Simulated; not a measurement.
**MoPb2O5 — ⁹⁵Mo NMR of the central transition**

Cell: a computed structure from the Materials Project (it need not be an observed phase), atoms as given.

Space group C2/m (No. 12); a = 14.2320, b = 5.8172, c = 7.3528 Å, β = 113.51°.

```
site  Wyckoff  site symmetry       x       y       z
  Mo       4i              m  0.8307  0.0000  0.3404
 Pb3       4i              m  0.5124  0.0000  0.2554
 Pb5       4i              m  0.1365  0.0000  0.1127
  O7       4g              2  0.5000  0.7530  0.0000
  O9       4i              m  0.7002  0.0000  0.3054
 O11       8j              1  0.6458  0.7421  0.7789
 O13       4i              m  0.9103  0.0000  0.5998
```

One atom of each set is listed; the run and its k-mesh use a cell of 16 atoms with edges of 7.69, 7.69, 7.35 Å.

The numbers come from a DFT calculation (PBE, plane waves and PAW (field gradients read without the response of the frozen cores, which leaves them typically 4 to 6 % off), scalar-relativistic, 420 eV cutoff, Γ-centred 5×5×4 k-points, Fermi–Dirac smearing 0.02 eV).

⁹⁵Mo has I = 5/2 and Q = -22.00 mb (Pyykkö 2018); at 18.8 T its Larmor frequency is ν₀ = 52.4 MHz (from the bare nuclear moment; shielding lowers the observed one by a per cent or two). Only the quadrupole interaction is simulated: positions count from each site's isotropic chemical shift, and J coupling is left out, as are shift anisotropy and dipolar coupling, which fast spinning averages.

**Question.** What does the ⁹⁵Mo spectrum (fast magic-angle spinning) show for each site?

**Answer.** 

```csv
site,first shell,C_Q (MHz),η,P_Q (MHz),δ_QIS (ppm),breadth (kHz)
Mo,4 O at 1.76–1.79 Å,1.89,0.46,1.96,-8.37,1.02
```

δ_QIS = −(ν_Q²/30ν₀²)[I(I+1) − 3/4](1 + η²/3) × 10⁶ ppm with ν_Q = 3|C_Q|/[2I(2I−1)]; it falls as 1/B₀² in ppm, and the breadth as 1/B₀ in kHz.

The largest force is 0.5 eV/Å, so the atoms aren't at the calculated equilibrium and relaxing them would move these values. Without spin–orbit coupling (the program notes it for Mo) the gradients can shift by some per cent, and by up to a factor of two, as the program warns.

Hardware: 1 thread of Intel Xeon Platinum 8375C CPU @ 2.90GHz (Ice Lake) (x86_64; 16 cores open to the job, memory cap 3.0 GiB, no GPU), a shared host with a load of 0.6 a core. Wall time 50 s, CPU time 50 s, peak memory 0.95 GiB.
